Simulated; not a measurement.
All numbers below come from an electronic-structure code, DFT PBE, scalar-relativistic, plane waves, PAW. All cells share a 420 eV cutoff and Γ-centred k meshes spaced at most about 0.3 Å⁻¹ (2π included). No spin polarisation.

Each guess is relaxed in cell and atoms at zero pressure, on a coarse mesh first where it starts far from rest and then on a converged one. The steps can't lower the symmetry of the start, but it can rise. Energies are static (0 K, no zero-point motion).

This guess for Ga₂O₃ isn't its lowest structure:

```
CELL_PARAMETERS angstrom
-1.31748 1.87585 4.09319
1.31748 -1.87585 4.09319
1.31748 1.87585 -4.09319
ATOMIC_POSITIONS crystal
Ga 0.66236 0.66236 0.00000
Ga 0.33764 0.33764 0.00000
O 0.50000 0.00000 0.50000
O 0.17644 0.67644 0.50000
O 0.82356 0.32356 0.50000
```

Question: What does it relax into?

Answer: Immm at 8.1 Å³/atom → Immm at 10.7 Å³/atom. Conventional cell: a = 2.939 Å, b = 3.926 Å, c = 9.285 Å. Ga has 6 O at 2.00–2.05 Å; around O on a site of symmetry mmm lie 4 Ga at 2.05 Å; O on a site of symmetry mm2 is surrounded by 4 Ga at 2.00–2.01 Å.

```
Ga O
1.0
    -1.46947    1.96312    4.64257
     1.46947   -1.96312    4.64257
     1.46947    1.96312   -4.64257
Ga O
2 3
Direct
  0.65425 0.65425 0.00000
  0.34575 0.34575 0.00000
  0.50000 0.00000 0.50000
  0.19900 0.69900 0.50000
  0.80100 0.30100 0.50000
```

Question: Compare it with the lowest Ga₂O₃ structure at this level.

Answer: It lies 124 meV/atom above the lowest of the 13 forms computed, a structure that the Crystallography Open Database (COD) lists. Space group C2/m (No. 12), monoclinic, a = 12.454 Å, b = 3.083 Å, c = 5.878 Å, β = 103.7°. Ga on its first site is surrounded by 6 O at 1.97–2.11 Å; around Ga on its second site lie 4 O at 1.86–1.90 Å; around O on its first site lie 3 Ga at 1.86–1.97 Å; O on its second site has 1 Ga at 1.90 Å and 3 Ga at 2.04–2.11 Å; 1 more site not described. That form has 11.0 Å³/atom and a gap of 2.01 eV on its mesh; the guess's end has 2.08 eV. Counting O atoms around Ga (those within 1.25 times the shortest such distance or 1.15 times the sum of covalent radii; a slash parts the counts of unlike sites), the guess's end has Ga 6 and the lowest form has Ga 4/6. Shaken at random and relaxed again, the guess's end came back.

Kohn–Sham gaps at this level usually fall short of measured ones. Some types were kept out of the candidates beforehand, so the set may lack a known form.
